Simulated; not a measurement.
# Ti2O: the cost of one run

Program: an electronic-structure code. Level of theory: DFT PBE+U, scalar-relativistic, plane waves, PAW. These are calculated values, not measurements.

2 further runs of the same task are left out: 2 set aside as unsound or not needed.

### 1 The structure to begin with

Symmetry: P-3m1, No. 164, trigonal system. Conventional cell: a = 2.995 Å, b = 2.995 Å, c = 4.886 Å, α = 90.00°, β = 90.00°, γ = 120.00°. Ti (site symmetry 3m) is surrounded by 3 O at 2.17 Å. O (site symmetry -3m) is surrounded by 6 Ti at 2.17 Å.

Structure file:

```
Ti O
1.0
     2.99461    0.00000    0.00000
    -1.49731    2.59341    0.00000
     0.00000    0.00000    4.88650
Ti O
2 1
Direct
  0.66667 0.33333 0.26870
  0.33333 0.66667 0.73130
  0.00000 0.00000 0.00000
```

It is the result of an earlier relaxation at this level (volume 12.65 Å³/atom; gap on the mesh: none (metal)).

### 2 Bands, states and charges

Contents of input.yaml:

```yaml
crystal:
  lattice:
    - [2.9946117449, 0.0, 0.0]
    - [-1.4973058725, 2.5934098455, 0.0]
    - [0.0, 0.0, 4.8864955811]
  atoms:
    - { symbol: Ti, position: [0.6666666667, 0.3333333333, 0.2686973748] }
    - { symbol: Ti, position: [0.3333333333, 0.6666666667, 0.7313026252] }
    - { symbol: O, position: [0.0, 0.0, 0.0] }
basis:
  ecutwfc: 420
kpoints:
  mp_grid: { grid: [18, 18, 10] }
  band_path:
    path:
      - [[0.0, 0.0, 0.0], [0.5, 0.0, 0.0], [0.33333333, 0.33333333, 0.0], [0.0, 0.0, 0.0], [0.0, 0.0, 0.5], [0.5, 0.0, 0.5], [0.33333333, 0.33333333, 0.5], [0.0, 0.0, 0.5]]
      - [[0.5, 0.0, 0.5], [0.5, 0.0, 0.0]]
      - [[0.33333333, 0.33333333, 0.5], [0.33333333, 0.33333333, 0.0]]
    npoints: 14
hamiltonian:
  xc: pbe
  hubbard: { sites: [{ species: Ti, l: d, u_eff: 4.0 }] }
scf:
  occupations: { method: gaussian, width: 0.1 }
  n_extra_bands: 7
output:
  forces: true
  stress: true
  eigenvalues: true
  populations: true
  dos: { projected: true, de: 0.02, nscf_kmesh: { grid: [27, 27, 15] } }
  bader: true
  write_density: true
  write_potential: true
  elf: true
  volumetric_format: npy
```

Started as:

```
dft run input.yaml --threads 1 --pin off --max-ram 2560MiB --backend cpu --events-out ev --progress --plain --runs-dir out
```

What time and memory should one allow on 1 thread of Intel Xeon 6975P-C (Granite Rapids), shared host?

About 55 s, with a peak of 1.1 GiB.
